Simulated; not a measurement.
A 5-atom cell of CsPbF3 started from a crystallographic database, relaxed with r2SCAN. It is cubic, Pm-3m (No. 221); a = 4.834 Å in the conventional setting, 22.60 Å³ an atom. Cs has 12 F at 3.42 Å; Pb has 6 F at 2.42 Å; F has 2 Pb at 2.42 Å and 4 Cs at 3.42 Å.

The axes x, y and z are those of this cell:
```
CELL_PARAMETERS angstrom
4.83433 0.00000 0.00000
0.00000 4.83433 0.00000
0.00000 0.00000 4.83433
ATOMIC_POSITIONS crystal
Cs 0.50000 0.50000 0.50000
Pb 0.00000 0.00000 0.00000
F 0.50000 0.00000 0.00000
F 0.00000 0.50000 0.00000
F 0.00000 0.00000 0.50000
```

Unstrained: The PBE gap is direct at R: 2.786 eV. r2SCAN gives a direct gap of 3.187 eV at R. With HSE06 the gap is 3.818 eV and direct, at R. Meshes: PBE 6×6×6, r2SCAN 6×6×6, HSE06 4×4×4. Strains are changes of length per length, and xy shears are angles. After each strain the atoms were relaxed again with r2SCAN in this cell and within any symmetry left, so distortions that break it or need a larger cell weren't tested; points keep the names that they have in the unstrained zone. (Simulation; spin polarisation is off.)

**Question.** Apply uniaxial +2.95 % along y, other directions held. How far does the gap move, against the unstrained cell?

**Answer.** PBE: the gap goes from 2.786 to 2.805 eV (+0.019 eV). r2SCAN: the gap goes from 3.187 to 3.210 eV (+0.023 eV). HSE06: the gap goes from 3.818 to 3.858 eV (+0.040 eV). The r2SCAN energy rises by 5.3 meV an atom.

**Question.** Estimate what xy shear, engineering strain (angle) -2.68 % does to the gap.

**Answer.** PBE: the gap goes from 2.786 to 2.705 eV (-0.081 eV). r2SCAN: the gap goes from 3.187 to 3.100 eV (-0.087 eV). HSE06: the gap goes from 3.818 to 3.732 eV (-0.086 eV). The r2SCAN energy rises by 0.5 meV an atom.

**Question.** Estimate what isotropic +1.64 % on every length does to the gap.

**Answer.** PBE: the gap goes from 2.786 to 2.980 eV (+0.194 eV). r2SCAN: the gap goes from 3.187 to 3.395 eV (+0.208 eV). HSE06: the gap goes from 3.818 to 4.050 eV (+0.232 eV). The r2SCAN energy rises by 7.5 meV an atom.

Spin-orbit coupling is left out; in compounds of Pb, Bi, Tl or Hg it can lower a gap by up to about 1 eV, split its edges or invert the bands.

The meshes of the hybrids are coarse, so their gaps aren't converged to the digits shown.

Wall times with 5 atoms in the input: PBE single point (4 runs), 1.4 to 3 s each; r2SCAN single point (4 runs), 3.3 to 7.1 s each; HSE06 single point (4 runs), 39 to 51 s each. They ran on 4 threads of Arm Neoverse V1. Launch command: `dft run input.yaml --threads 4 --pin off --max-ram 4608MiB --backend cpu --events-out ev --progress --plain --runs-dir out`. This isn't a like-for-like benchmark. The hosts were shared, so the times are rough. The program was a development build.
